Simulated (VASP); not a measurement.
**Ti2GeC: relaxation of cell and atoms with LDA**

The system is Ti2GeC.

```
Ti Ge C
1.0
     3.03069    0.00000    0.00000
    -1.51534    2.62465    0.00000
     0.00000    0.00000   12.76809
Ti Ge C
4 2 2
Direct
  0.66667 0.33333 0.58954
  0.33333 0.66667 0.41046
  0.33333 0.66667 0.08954
  0.66667 0.33333 0.91046
  0.66667 0.33333 0.25000
  0.33333 0.66667 0.75000
  0.00000 0.00000 0.50000
  0.00000 0.00000 0.00000
```

The cell is a database's computed one.

```yaml
Program: VASP 6.6.1
Task: relaxation of cell and atoms
Functional: LDA
Potentials_or_basis: VASP PAW LDA potentials, release 64 (Ti_sv, Ge_d, C)
Cutoff: 600 eV
k_mesh: 15 × 15 × 3
Occupations: methfessel-paxton, width 0.1 eV
Spin: no spin polarisation
Further_INCAR_settings: ALGO = Normal; EDIFF = 1e-07; IBRION = 2; EDIFFG = -0.005; NSW = 90; ISIF = 3
```

```
Relaxed volume                         : 12.70 Å³/atom
Relaxed cell                           : a = 3.031 Å, b = 3.031 Å, c = 12.771 Å, α = 90.00°, β = 90.00°, γ = 120.00°
Space group after relaxing (to 0.05 Å) : P6_3/mmc (No. 194)
Energy gained by relaxing              : 0.0 meV/atom
Ionic steps                            : 3
Pressure after relaxing                : 0.0 GPa
Band gap on the k mesh                 : none (metal or under the smearing width)
```

Forces in eV/Å, atoms in the order of the input:
```
Ti   0.000  0.000 -0.003
Ti   0.000  0.000  0.003
Ti   0.000  0.000 -0.003
Ti   0.000  0.000  0.003
Ge   0.000  0.000  0.000
Ge   0.000  0.000  0.000
C    0.000  0.000  0.000
C    0.000  0.000  0.000
```

Final structure:
```xyz
8
Lattice="3.0312 0.0000 0.0000 -1.5156 2.6251 0.0000 0.0000 0.0000 12.7714" Properties=species:S:1:pos:R:3 pbc="T T T"
Ti    1.5156    0.8750    7.5294
Ti    0.0000    1.7501    5.2420
Ti    0.0000    1.7501    1.1437
Ti    1.5156    0.8750   11.6277
Ge    1.5156    0.8750    3.1928
Ge    0.0000    1.7501    9.5785
C     0.0000    0.0000    6.3857
C     0.0000    0.0000   12.7714
```

Levels at points of the mesh, in eV from the Fermi level:
```
           k point  band 39  band 40  band 41  band 42  band 43  band 44  band 45  band 46
(0.00, 0.00, 0.00)    -0.03     0.43     0.52     0.52     0.58     0.58     1.30     1.30
```

It took 4.2 min on 2 MPI ranks on AMD EPYC 9R45 (Zen 5), with other jobs on the host, peak memory 0.37 GiB a rank.
